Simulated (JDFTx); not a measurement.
PrO:

```
Pr O
1.0
     0.00000    2.53937    2.53937
     2.53937    0.00000    2.53937
     2.53937    2.53937    0.00000
Pr O
1 1
Direct
  0.00000 0.00000 0.00000
  0.50000 0.50000 0.50000
```

The cell comes from a database or a generator and needn't be the stable form of this composition.

```yaml
Program: JDFTx 1.7.0 (patched build)
Task: single point
Functional: PBE
Potentials_or_basis: PseudoDojo-SR-PBE-0.4 3+ lanthanide files (Pr) + PseudoDojo-SR-PBE-0.5-standard (O)
Cutoff: 1143 eV
Density_cutoff: 9143 eV
k_mesh: 9 × 9 × 9
Occupations: fermi-dirac, width 0.05 eV
Spin: no spin polarisation
```

On this cell: largest force zero by symmetry; band gap on the k mesh none (metal or under the smearing width).

The same run follows on a disturbed copy (atoms moved at random, drawn with an rms of 0.05 Å):

```
CELL_PARAMETERS angstrom
0.00000 2.53937 2.53937
2.53937 0.00000 2.53937
2.53937 2.53937 0.00000
ATOMIC_POSITIONS crystal
Pr 0.01074 0.99265 0.01156
O 0.50782 0.49446 0.48979
```

What does the disturbed cell give?

The energy (extrapolated to zero smearing) moves by +10.8 meV/atom; largest force 0.537 eV/Å; band gap on the k mesh none (metal or under the smearing width).

Forces on the atoms (eV/Å):
```
Pr  -0.336 -0.417 -0.019
O    0.336  0.417  0.019
```

Caveats: the 4f electrons are frozen in the core as for a trivalent ion, so they carry no moment and show no levels; an odd number of electrons without spin polarisation forces a metal; a magnetic or distorted state may lie lower; the run has no spin polarisation.

Timing: of two timed runs behind this (PBE single point; inputs of 2 atoms), the shorter took 69 s of wall time and the longer 12 min, on one thread of Arm Neoverse V1. Launch command: `jdftx -c 1 -i PrO.in -o PrO.out`. The hosts were shared with other jobs, which can slow a run.
